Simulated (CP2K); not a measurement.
## C: relaxation of cell and atoms with PBE

The system is C.

```
C
1.0
     2.52207    0.00000    0.00000
     1.26103    2.18417    0.00000
     1.26103    0.72806    2.05926
C
2
Direct
  0.75000 0.75000 0.75000
  0.50000 0.50000 0.50000
```

This isn't the form of C at room conditions, which is graphite.

* Program: CP2K 2026.2
* Task: relaxation of cell and atoms
* Functional: PBE
* Potentials or basis: POTENTIAL_UZH C GTH-PBE-q4; DZVP-MOLOPT-PBE-GTH basis
* Density cutoff: 6123 eV
* k mesh: 10 × 10 × 10
* Occupations: fermi-dirac, width 0.05 eV
* Spin: no spin polarisation
* Target pressure: 5 GPa
* SCF solver: diagonalisation with k points
* Quickstep method: GPW
* EPS_DEFAULT: 1.0E-9
* EPS_SCF: 1.0E-6
* MAX_SCF: 100
* SCF_GUESS: ATOMIC
* Mesh centred on Gamma: yes
* CHOLESKY: OFF
* EPS_EIGVAL: 1.0E-7
* MIXING METHOD: BROYDEN_MIXING
* MIXING ALPHA: 0.4
* NBUFFER: 8
* NGRIDS: 5
* EXTRAPOLATION: USE_PREV_P
* Basis sets: C DZVP-MOLOPT-PBE-GTH-q4
* Potentials: C GTH-PBE-q4 of POTENTIAL_UZH
* ADDED_MOS: [10]
* Optimiser: BFGS
* Most steps: 40
* KEEP_SPACE_GROUP: yes
* Force threshold (eV/A): 0.02 eV/Å
* PRESSURE_TOLERANCE (bar): 200 bar
* Target pressure (GPa): 5 GPa
* REL_CUTOFF (Ry): 60 Ry
* MIXING BETA (1/bohr): 1.5 1/bohr
* CUTOFF of the grids: 450 Ry

```yaml
Relaxed_volume: 5.66 Å³/atom
Relaxed_cell: a = 2.520 Å, b = 2.520 Å, c = 2.520 Å, α = 59.97°, β = 59.98°, γ = 59.98°
Space_group_after_relaxing_to_0.05_Å: Fd-3m (No. 227)
Energy_change_on_relaxing_the_enthalpy_is_what_falls: +0.4 meV/atom
Ionic_steps: 4
Pressure_after_relaxing: 5.0 GPa
Band_gap_on_the_k_mesh: 4.57 eV, indirect (least direct gap 5.69 eV)
```

Step by step:
```tsv
step	energy change (eV)	largest force (eV/Å)	volume (Å³)
1	0.0000	0.0000	11.34
2	0.0001	0.0033	11.34
3	0.0009	0.0033	11.31
4	0.0009	0.0033	11.31
```

Final structure:
```
CELL_PARAMETERS angstrom
2.52024 0.00000 0.00000
1.26103 2.18207 0.00000
1.26103 0.72806 2.05702
ATOMIC_POSITIONS crystal
C 0.75000 0.75000 0.75000
C 0.50000 0.50000 0.50000
```

Levels at points of the mesh, in eV from the valence-band top:
| k point | band 1 | band 2 | band 3 | band 4 | band 5 | band 6 | band 7 | band 8 | band 9 |
| --- | --- | --- | --- | --- | --- | --- | --- | --- | --- |
| (0.00, 0.00, 0.00) | -21.54 | 0.00 | 0.00 | 0.00 | 5.69 | 5.70 | 5.70 | 13.95 | 32.69 |
| (0.00, 0.00, 0.50) | -15.74 | -13.44 | -2.84 | -2.84 | 8.82 | 8.84 | 9.21 | 18.20 | 24.09 |
| (0.00, 0.50, 0.00) | -15.74 | -13.44 | -2.84 | -2.84 | 8.82 | 8.84 | 9.21 | 18.20 | 24.09 |
| (0.00, 0.50, 0.50) | -12.81 | -12.81 | -6.36 | -6.35 | 5.42 | 5.44 | 16.94 | 16.94 | 25.76 |
| (0.50, 0.00, 0.00) | -15.74 | -13.44 | -2.84 | -2.84 | 8.82 | 8.84 | 9.21 | 18.20 | 24.09 |
| (0.50, 0.00, 0.50) | -12.81 | -12.80 | -6.36 | -6.35 | 5.42 | 5.43 | 16.94 | 16.94 | 25.76 |
| (0.50, 0.50, 0.00) | -12.81 | -12.80 | -6.36 | -6.35 | 5.42 | 5.43 | 16.94 | 16.94 | 25.76 |
| (0.50, 0.50, 0.50) | -15.75 | -13.44 | -2.83 | -2.83 | 8.83 | 8.84 | 9.23 | 18.18 | 24.09 |

Run time: 94 s on 1 thread of Arm Neoverse V2, with other jobs on the host, peak memory 0.22 GiB.

Caveat: the basis of atomic orbitals isn't converged, which shifts pressures, moduli and gaps; the run breaks the cell's symmetry a little. A k mesh can miss the band edges.
